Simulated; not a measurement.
Set up this calculation, as the native input.

```yaml
Task: single point
Functional: PBEsol
Potentials_or_basis: all-electron LAPW, scalar-relativistic
Cutoff: 272 eV (chosen from the basis error)
Basis_error_allowed: 0.001 eV/atom
k_mesh: 10 × 10 × 6
Occupations: fermi-dirac, width 0.05 eV
Spin: no spin polarisation
```

Crystal: TaTi.

```
CELL_PARAMETERS angstrom
1.63288 -2.29749 0.00000
1.63288 2.29749 0.00000
0.00000 0.00000 4.68413
ATOMIC_POSITIONS crystal
Ta 0.00000 0.00000 0.00000
Ti 0.50000 0.50000 0.50000
```

The cell comes from a database or a generator and needn't be the stable form of this composition.

The cell isn't the ideal one: strain_xy = 0.

The input as run:

input.yaml

```yaml
crystal:
  lattice:
    - [1.632875675, -2.29749265, 0.0]
    - [1.632875675, 2.29749265, 0.0]
    - [0.0, 0.0, 4.68412869]
  atoms:
    - { symbol: Ta, position: [0.0, 0.0, 0.0] }
    - { symbol: Ti, position: [0.5, 0.5, 0.5] }
kpoints:
  mp_grid: { grid: [10, 10, 6] }
scf:
  occupations: { method: fermi_dirac, width: 0.05 }
hamiltonian:
  xc: pbesol
  pseudopotentials: { kind: all_electron, lapw: { basis_error: 0.001 } }
output:
  forces: true
  stress: true
  eigenvalues: true
```

Potentials or basis: all-electron LAPW, scalar-relativistic.

The run is started by

```sh
$ dft run input.yaml --threads 1 --pin off --max-ram 3072MiB --backend cpu --events-out ev --progress --plain --runs-dir out
```

Results of the run:

- Pressure: -4.4 GPa
- Band gap on the k mesh: none (metal or under the smearing width)

It took 110 s on 1 thread of Intel(R) Xeon(R) Processor @ 2.50GHz (Skylake/Cascade Lake), with other jobs on the host, peak memory 0.6 GiB.
